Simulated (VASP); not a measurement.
Runs of VASP 6.6.1 on HfB. Symmetry: Fm-3m, No. 225, cubic system. Conventional cell: a = 4.834 Å, b = 4.834 Å, c = 4.834 Å, α = 90.00°, β = 90.00°, γ = 90.00°. Hf (site symmetry m-3m) has 6 B at 2.42 Å as nearest neighbours. B (site symmetry m-3m) has 6 Hf at 2.42 Å as nearest neighbours. 

| cell | further INCAR settings | gap on the mesh (eV) | pressure (GPa) | largest force (eV/Å) |
| --- | --- | --- | --- | --- |
| as given | ALGO = Fast; EDIFF = 1e-07; NBANDS = 14 | none | 0.1 | - |
| mode 4 frozen in at -0.039 Å and mode 6 at +0.000 Å (largest displacements) | ALGO = Fast; EDIFF = 1e-06; NBANDS = 14 | none | (a) | (b) |
| mode 4 frozen in at -0.079 Å and mode 6 at -0.039 Å (largest displacements) | ALGO = Fast; EDIFF = 1e-06; NBANDS = 14 | none | 0.6 | 0.74 |
| mode 4 frozen in at -0.079 Å and mode 6 at +0.000 Å (largest displacements) | ALGO = Fast; EDIFF = 1e-06; NBANDS = 14 | none | 0.5 | 0.67 |

Alike in all rows: task single point; level PBE; potentials or basis VASP PAW PBE potentials, release 64 (Hf_pv, B); no spin polarisation; k mesh 16 × 16 × 16; cutoff (eV) 520; smearing gaussian 0.15 eV.

Task: Fill in the values left out.

Result: (a) 0.2; (b) 0.32.

A k mesh can miss the band edges, and the runs leave out spin-orbit coupling on Hf.

A gap of «none» marks a metal or a gap under the smearing width.

Time and hardware: 4 timed runs behind this (PBE single point; inputs of 2 atoms) took 56 s to 5.3 min of wall time each, on one MPI rank of Intel Xeon Platinum 8488C (Sapphire Rapids). Launch command: `mpirun -np 1 vasp_std > vasp.out`. The hosts were shared with other jobs, which can slow a run.
